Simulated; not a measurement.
Crystal: SrFe2As2.

```
Sr As Fe
1.0
     0.00000    2.78915    6.14825
     2.75875    0.00000    6.14825
     2.75875    2.78915    0.00000
Sr As Fe
1 2 2
Direct
  0.00000 0.00000 0.00000
  0.63880 0.63880 0.36120
  0.36120 0.36120 0.63880
  0.25000 0.25000 0.25000
  0.75000 0.75000 0.75000
```

Base run:

* Program: an electronic-structure code
* Functional: PBEsol
* Potentials or basis: built-in PAW
* Cutoff: 420 eV (not typed: the program's choice for these potentials)
* k mesh: 7 × 7 × 7
* Occupations: fermi-dirac, width 0.05 eV
* Spin: collinear spin, ferromagnetic start
* Starting moments: [0.0, 0.0, 0.0, 4.5, 4.5] μB

Its results: band gap on the k mesh none (metal or under the smearing width); pressure -5.6 GPa; largest force 1.032 eV/Å.

Problem. The run is repeated on the same cell with these changes: spin from collinear spin, ferromagnetic start to no spin polarisation. What comes out?

Solution. Band gap on the k mesh none (metal or under the smearing width); pressure -9.4 GPa; largest force 1.706 eV/Å.

Caveats: the PAW data sets come from PBE, with cores solved anew for the run's functional, which leaves a small shift of forces and pressure; forces of over 1 eV/Å show positions far from the minimum, so gaps and moduli don't describe the material at rest; the starting moments weren't kept (some runs).

Of two timed runs behind this (PBEsol single point; inputs of 5 atoms), the shorter needed 7.5 s of wall time and the longer 1.7 min, on 2 threads of Intel Xeon 6975P-C (Granite Rapids). Launch command: `dft run input.yaml --threads 2 --pin off --max-ram 5632MiB --backend cpu --events-out ev --progress --plain --runs-dir out`. The hosts were shared, and the program was a development build.
